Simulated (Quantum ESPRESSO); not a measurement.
# SnS2 (Berndtite-2T) (P-3m1) in Quantum ESPRESSO: single point with PBE

Aim: the single point of SnS2 (Berndtite-2T) with PBE.

Program: Quantum ESPRESSO 7.5. These are calculated values, not measurements. Logs are shortened: lines on timing, memory, paths and dates and some standing lists are left out, and cuts for length are marked.

### Step 1. The crystal as given

Symmetry: P-3m1, No. 164, trigonal system. The conventional cell has a = 3.639 Å, b = 3.639 Å, c = 5.868 Å, α = 90.00°, β = 90.00°, γ = 120.00°. Around Sn (site symmetry -3m) lie 6 S at 2.56 Å. Around S (site symmetry 3m) lie 3 Sn at 2.56 Å.

### Step 2. Single point, PBE

scf.in

```
&CONTROL
  calculation = 'scf'
  prefix = 'pwscf'
  outdir = './tmp'
  pseudo_dir = './pseudo'
/
&SYSTEM
  ibrav = 0
  nat = 3
  ntyp = 2
  ecutwfc = 102
  nbnd = 25
  occupations = 'smearing'
  smearing = 'fd'
  degauss = 0.00367493
  force_symmorphic = .true.
/
&ELECTRONS
  conv_thr = 6d-10
  electron_maxstep = 120
  mixing_beta = 0.5
/
ATOMIC_SPECIES
Sn   118.7100 Sn.upf
S     32.0600 S.upf
CELL_PARAMETERS bohr
   6.8767133675    0.0000000000    0.0000000000
  -3.4383566838    5.9554084709    0.0000000000
   0.0000000000    0.0000000000   11.0889128993
ATOMIC_POSITIONS bohr
Sn     0.0000000000    0.0000000000    0.0000000000
S      3.4383566841    1.9851361568    8.3166846745
S     -0.0000000003    3.9702723141    2.7722282248
K_POINTS automatic
12 12 6 0 0 0
```

nscf.in

```
&CONTROL
  calculation = 'nscf'
  prefix = 'pwscf'
  outdir = './tmp'
  pseudo_dir = './pseudo'
/
&SYSTEM
  ibrav = 0
  nat = 3
  ntyp = 2
  ecutwfc = 102
  nbnd = 217
  occupations = 'fixed'
  force_symmorphic = .true.
/
&ELECTRONS
  conv_thr = 1d-08
  diago_full_acc = .true.
  diago_thr_init = 1d-06
/
ATOMIC_SPECIES
Sn   118.7100 Sn.upf
S     32.0600 S.upf
CELL_PARAMETERS bohr
   6.8767133675    0.0000000000    0.0000000000
  -3.4383566838    5.9554084709    0.0000000000
   0.0000000000    0.0000000000   11.0889128993
ATOMIC_POSITIONS bohr
Sn     0.0000000000    0.0000000000    0.0000000000
S      3.4383566841    1.9851361568    8.3166846745
S     -0.0000000003    3.9702723141    2.7722282248
K_POINTS automatic
3 3 4 0 0 0
```

Potentials or basis: PseudoDojo 0.4 SR PBE stringent.

Command:

```console
$ OMP_NUM_THREADS=1 pw.x -in scf.in > scf.out
$ OMP_NUM_THREADS=1 pw.x -in nscf.in > nscf.out
```

scf.out:

```text
This program is part of the open-source Quantum ESPRESSO suite
     for quantum simulation of materials; please cite
[... 9 lines left out ...]
     --------------------
     sticks:   dense  smooth     PW     G-vecs:    dense   smooth      PW
     Sum        1333    1333    379                63263    63263    9573

     Using Slab Decomposition

     bravais-lattice index     =            0
     lattice parameter (alat)  =       6.8767  a.u.
     unit-cell volume          =     454.1313 (a.u.)^3
     number of atoms/cell      =            3
     number of atomic types    =            2
     number of electrons       =        34.00
     number of Kohn-Sham states=           25
     kinetic-energy cutoff     =     102.0000  Ry
     charge density cutoff     =     408.0000  Ry
     scf convergence threshold =      6.0E-10
     mixing beta               =       0.5000
     number of iterations used =            8  plain     mixing
     Exchange-correlation= PBE
                           (   1   4   3   4   0   0   0)

     celldm(1)=   6.876713  celldm(2)=   0.000000  celldm(3)=   0.000000
     celldm(4)=   0.000000  celldm(5)=   0.000000  celldm(6)=   0.000000

     crystal axes: (cart. coord. in units of alat)
               a(1) = (   1.000000   0.000000   0.000000 )
               a(2) = (  -0.500000   0.866025   0.000000 )
               a(3) = (   0.000000   0.000000   1.612531 )

     reciprocal axes: (cart. coord. in units 2 pi/alat)
               b(1) = (  1.000000  0.577350 -0.000000 )
               b(2) = (  0.000000  1.154701  0.000000 )
               b(3) = (  0.000000 -0.000000  0.620143 )

     PseudoPot. # 1 for Sn read from file:
     Sn.upf
     Pseudo is Norm-conserving + core correction, Zval = 22.0
     Generated using ONCVPSP code by D. R. Hamann
     Using radial grid of 1628 points,  6 beta functions with:
                l(1) =   0
                l(2) =   0
                l(3) =   1
                l(4) =   1
                l(5) =   2
                l(6) =   2

     PseudoPot. # 2 for S  read from file:
     S.upf
     Pseudo is Norm-conserving + core correction, Zval =  6.0
     Generated using ONCVPSP code by D. R. Hamann
     Using radial grid of 1148 points,  6 beta functions with:
                l(1) =   0
                l(2) =   0
                l(3) =   1
                l(4) =   1
                l(5) =   2
                l(6) =   2

     atomic species   valence    mass     pseudopotential
     Sn               22.00   118.71000     Sn( 1.00)
     S                 6.00    32.06000     S ( 1.00)

     12 Sym. Ops., with inversion, found

   Cartesian axes

     site n.     atom                  positions (alat units)
         1        Sn     tau(   1) = (   0.0000000   0.0000000   0.0000000  )
         2        S      tau(   2) = (   0.5000000   0.2886751   1.2093982  )
         3        S      tau(   3) = (  -0.0000000   0.5773503   0.4031327  )

     number of k points=   100  Fermi-Dirac smearing, width (Ry)=  0.0037

     Number of k-points >= 100: set verbosity='high' to print them.

     Dense  grid:    63263 G-vectors     FFT dimensions: (  45,  45,  72)

     Initial potential from superposition of free atoms

     starting charge      33.9984, renormalised to      34.0000
     Starting wfcs are   21 randomized atomic wfcs +    4 random wfcs

     Self-consistent Calculation

     iteration #  1     ecut=   102.00 Ry     beta= 0.50
     Davidson diagonalization with overlap
     ethr =  1.00E-02,  avg # of iterations =  5.1

     Threshold (ethr) on eigenvalues was too large:
     Diagonalizing with lowered threshold

     Davidson diagonalization with overlap
     ethr =  3.87E-04,  avg # of iterations =  2.5

     total energy              =    -487.20296522 Ry
     estimated scf accuracy    <       0.13041782 Ry

     iteration #  2     ecut=   102.00 Ry     beta= 0.50
     Davidson diagonalization with overlap
     ethr =  3.84E-04,  avg # of iterations =  2.1

     total energy              =    -487.22848574 Ry
     estimated scf accuracy    <       0.02546420 Ry

     iteration #  3     ecut=   102.00 Ry     beta= 0.50
     Davidson diagonalization with overlap
     ethr =  7.49E-05,  avg # of iterations =  3.7

     total energy              =    -487.23409012 Ry
     estimated scf accuracy    <       0.00367275 Ry

     iteration #  4     ecut=   102.00 Ry     beta= 0.50
     Davidson diagonalization with overlap
     ethr =  1.08E-05,  avg # of iterations =  4.2

     total energy              =    -487.23456441 Ry
     estimated scf accuracy    <       0.00040159 Ry

     iteration #  5     ecut=   102.00 Ry     beta= 0.50
     Davidson diagonalization with overlap
     ethr =  1.18E-06,  avg # of iterations =  3.6

     total energy              =    -487.23457988 Ry
     estimated scf accuracy    <       0.00000749 Ry

     iteration #  6     ecut=   102.00 Ry     beta= 0.50
     Davidson diagonalization with overlap
     ethr =  2.20E-08,  avg # of iterations =  2.6

     total energy              =    -487.23458216 Ry
     estimated scf accuracy    <       0.00000052 Ry

     iteration #  7     ecut=   102.00 Ry     beta= 0.50
     Davidson diagonalization with overlap
     ethr =  1.52E-09,  avg # of iterations =  2.8

     total energy              =    -487.23458229 Ry
     estimated scf accuracy    <       0.00000006 Ry

     iteration #  8     ecut=   102.00 Ry     beta= 0.50
     Davidson diagonalization with overlap
     ethr =  1.83E-10,  avg # of iterations =  2.1

     total energy              =    -487.23458231 Ry
     estimated scf accuracy    <          3.4E-09 Ry

     iteration #  9     ecut=   102.00 Ry     beta= 0.50
     Davidson diagonalization with overlap
     ethr =  1.01E-11,  avg # of iterations =  3.5

     total energy              =    -487.23458231 Ry
     estimated scf accuracy    <          1.3E-09 Ry

     iteration # 10     ecut=   102.00 Ry     beta= 0.50
     Davidson diagonalization with overlap
     ethr =  3.70E-12,  avg # of iterations =  2.0

     End of self-consistent calculation

     Number of k-points >= 100: set verbosity='high' to print the bands.

     the Fermi energy is     8.3095 ev

!    total energy              =    -487.23458231 Ry
     estimated scf accuracy    <          2.2E-11 Ry
     smearing contrib. (-TS)   =      -0.00000000 Ry
     internal energy E=F+TS    =    -487.23458230 Ry

     The total energy is F=E-TS. E is the sum of the following terms:
     one-electron contribution =    -398.12803691 Ry
     hartree contribution      =     200.80180401 Ry
     xc contribution           =     -66.69830465 Ry
     ewald contribution        =    -223.21004476 Ry

     convergence has been achieved in  10 iterations

=------------------------------------------------------------------------------=
   JOB DONE.
=------------------------------------------------------------------------------=
```

Wall time 7.7 min (1 thread of Intel Xeon at 2.70GHz, shared host); peak memory 0.39 GiB.

What came out:

```
Band gap on the k mesh, mean-field level : 1.73 eV, indirect (least direct gap 1.97 eV)
```

Levels at points of the mesh, in eV from the valence-band top:
| k point | band 15 | band 16 | band 17 | band 18 | band 19 | band 20 |
| --- | --- | --- | --- | --- | --- | --- |
| (0.00, 0.00, 0.00) | -0.39 | -0.39 | 0.00 | 1.97 | 3.66 | 5.44 |
| (0.00, 0.00, -0.50) | -0.75 | -0.25 | -0.25 | 3.12 | 3.74 | 5.17 |

Caveat: the k mesh is coarse (spacing up to 0.66 Å⁻¹), so the values aren't converged; spin-orbit coupling is left out, which moves the levels of the heavy elements; an odd mesh through Γ misses points on the zone boundary, where band edges often lie.
